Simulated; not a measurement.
Starting structure of a cell relaxation (symmetry kept):

```cif
data_structure
_symmetry_space_group_name_H-M 'P4/nmm:1'
_symmetry_Int_Tables_number 129
_cell_length_a 3.7265
_cell_length_b 3.7265
_cell_length_c 6.3257
_cell_angle_alpha 90.000
_cell_angle_beta 90.000
_cell_angle_gamma 90.000
_cell_volume 87.84
loop_
_atom_site_label
_atom_site_type_symbol
_atom_site_symmetry_multiplicity
_atom_site_Wyckoff_symbol
_atom_site_fract_x
_atom_site_fract_y
_atom_site_fract_z
_atom_site_occupancy
Mn1 Mn 2 c 0.00000 0.50000 0.33066 1
Fe1 Fe 2 a 0.00000 0.00000 0.00000 1
As1 As 2 c 0.00000 0.50000 0.73556 1
```

All numbers below come from DFT r2SCAN, scalar-relativistic, plane waves, PAW.

Plane waves to 500 eV, a k mesh through Γ of 10×10×6 on the computed 6-atom cell and Gaussian smearing (0.10 eV); collinear spin from starting moments 4.42 4.42 -2.67 -2.67 0 0 μB.

**Question.** What does it relax to?

**Answer.** The volume stays the same within 0.01 Å³/atom to 14.64 Å³/atom, and the energy changes by under 0.1 meV/atom. The cell ends with a moment of 3.69 μB (only this magnetic start was tried). Final structure:
```cif
data_structure
_symmetry_space_group_name_H-M 'P 1'
_symmetry_Int_Tables_number 1
_cell_length_a 3.7271
_cell_length_b 3.7271
_cell_length_c 6.3249
_cell_angle_alpha 90.000
_cell_angle_beta 90.000
_cell_angle_gamma 90.000
_cell_volume 87.86
loop_
_atom_site_label
_atom_site_type_symbol
_atom_site_fract_x
_atom_site_fract_y
_atom_site_fract_z
_atom_site_occupancy
Mn1 Mn 0.00000 0.50000 0.33046 1
Mn2 Mn 0.50000 0.00000 0.66954 1
Fe1 Fe 0.00000 0.00000 0.00000 1
Fe2 Fe 0.50000 0.50000 0.00000 1
As1 As 0.00000 0.50000 0.73564 1
As2 As 0.50000 0.00000 0.26436 1
```

The state reached may not be the lowest one.

Cost: 1 run of about 11 core-minutes, on Arm Neoverse V1 (shared hosts).